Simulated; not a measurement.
Structure: BaIBr (Pnma) from a database of computed structures, at its r2SCAN minimum. Ba is surrounded by 4 Br at 3.29–3.33 Å and 5 I at 3.66–3.74 Å; I is surrounded by 5 Ba at 3.66–3.74 Å; Br is surrounded by 4 Ba at 3.29–3.33 Å.

Space group Pnma (No. 62). a = 8.783 Å, b = 5.110 Å, c = 10.146 Å, α = 90.00°, β = 90.00°, γ = 90.00°
```
atom  site  symmetry       x       y       z
  Ba    4c       .m.  0.7292  0.2500  0.3757
   I    4c       .m.  0.4718  0.2500  0.8305
  Br    4c       .m.  0.8564  0.2500  0.0663
```

3 runs of the program on this cell differ in the functional (and in the settings that go with it). Levels are in eV from each run's valence top; v1 is the last filled band, c1 the first empty one.

Run A, mean stress +0.3 GPa (compression positive):
```tsv
point	v4	v3	v2	v1	c1	c2
Γ	-0.33	-0.19	-0.13	0.00	3.52	4.13
X	-0.49	-0.49	-0.14	-0.14	4.00	4.00
S	-0.43	-0.43	-0.43	-0.43	4.91	4.91
Y	-0.56	-0.56	-0.42	-0.42	4.68	4.68
```

Run B, mean stress -2.8 GPa (compression positive):
```tsv
point	v4	v3	v2	v1	c1	c2
Γ	-0.33	-0.19	-0.13	0.00	3.34	3.89
X	-0.49	-0.49	-0.14	-0.14	3.83	3.83
S	-0.44	-0.44	-0.44	-0.44	4.75	4.75
Y	-0.57	-0.57	-0.43	-0.43	4.50	4.50
```

Run C, mean stress 0.0 GPa (compression positive):
```tsv
point	v4	v3	v2	v1	c1	c2
Γ	-0.33	-0.21	-0.14	0.00	3.98	4.63
X	-0.50	-0.50	-0.14	-0.14	4.49	4.49
S	-0.44	-0.44	-0.44	-0.44	5.49	5.49
Y	-0.57	-0.57	-0.43	-0.43	5.27	5.27
```

Problem. Match the runs to LDA, PBE, r2SCAN.

Solution. A is PBE, B is LDA, C is r2SCAN. In order of the gap: LDA 3.34, PBE 3.52, r2SCAN 3.98 eV. The stress vanishes for r2SCAN, which relaxed the cell.

No spin polarisation and no zero-point or thermal motion.

Spin-orbit coupling is left out, which matters wherever the heavy atoms make up the band edges.

Wall times with 12 atoms in the input: LDA single point, 38 s; PBE relaxation, 43 s; PBE band structure, 56 s; r2SCAN single point, 58 s; r2SCAN relaxation, 1.8 min. They ran on 4 threads of Intel Xeon Platinum 8259CL (Skylake/Cascade Lake). Launch command: `dft run input.yaml --threads 4 --pin off --max-ram 7372MiB --backend cpu --events-out ev --progress --plain --runs-dir out`. This isn't a like-for-like benchmark. The hosts were shared, and the program was a development build.
